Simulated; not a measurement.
LaCoSi:

```
CELL_PARAMETERS angstrom
4.06113 0.00000 0.00000
0.00000 4.06113 0.00000
0.00000 0.00000 7.30428
ATOMIC_POSITIONS crystal
La 0.50000 0.00000 0.69518
La 0.00000 0.50000 0.30482
Co 0.50000 0.50000 0.00000
Co 0.00000 0.00000 0.00000
Si 0.50000 0.00000 0.15400
Si 0.00000 0.50000 0.84600
```

The cell comes from a database or a generator and needn't be the stable form of this composition.

| Property | Result |
| --- | --- |
| Program | unnamed code |
| Task | relaxation of cell and atoms |
| Functional | PBEsol |
| Potentials or basis | built-in PAW |
| Cutoff | 420 eV (not typed: the program's choice for these potentials) |
| k mesh | 7 × 7 × 4 |
| Occupations | fermi-dirac, width 0.05 eV |
| Spin | collinear spin, ferromagnetic start |
| Starting moments | [0.0, 0.0, 2.0, 2.0, 0.0, 0.0] μB |

At the start: volume 20.08 Å³/atom.

How do energy, volume and symmetry change on relaxing?

It ends after 7 steps and the volume is 19.07 Å³/atom (-5.0 %); space group P4/nmm (No. 129, to 0.05 Å); moment 0.52 μB per cell.

Step by step:
```csv
step,energy change (eV),largest force (eV/Å),volume (Å³)
1,0.0000,0.0883,120.47
2,-0.0214,0.1681,110.36
3,-0.0558,0.0714,115.22
4,-0.0580,0.0350,114.68
5,-0.0591,0.0094,114.30
6,-0.0592,0.0007,114.43
7,-0.0580,0.0006,114.43
```

Final structure:
```yaml
crystal:
  lattice:
    - [3.98433, 0.00000, 0.00000]
    - [0.00000, 3.98433, 0.00000]
    - [0.00000, 0.00000, 7.20793]
  atoms:
    - { symbol: La, position: [0.50000, 0.00000, 0.68545] }
    - { symbol: La, position: [0.00000, 0.50000, 0.31455] }
    - { symbol: Co, position: [0.50000, 0.50000, 0.00000] }
    - { symbol: Co, position: [0.00000, 0.00000, 0.00000] }
    - { symbol: Si, position: [0.50000, 0.00000, 0.16017] }
    - { symbol: Si, position: [0.00000, 0.50000, 0.83983] }
```

Caveat: the plane-wave basis is chosen anew once the cell has moved, so the energies of steps on either side of that aren't comparable; the PAW data sets come from PBE, with cores solved anew for the run's functional, which leaves a small shift of forces and pressure.

Cost: the PBEsol cell relaxation behind this (6 atoms in its input) took 3.8 min of wall time on 2 threads of Arm Neoverse N1, with a peak memory of 0.58 GiB. Launch command: `dft run input.yaml --threads 2 --pin off --max-ram 5632MiB --backend cpu --events-out ev --progress --plain --runs-dir out`. The host was shared, and the program was a development build.
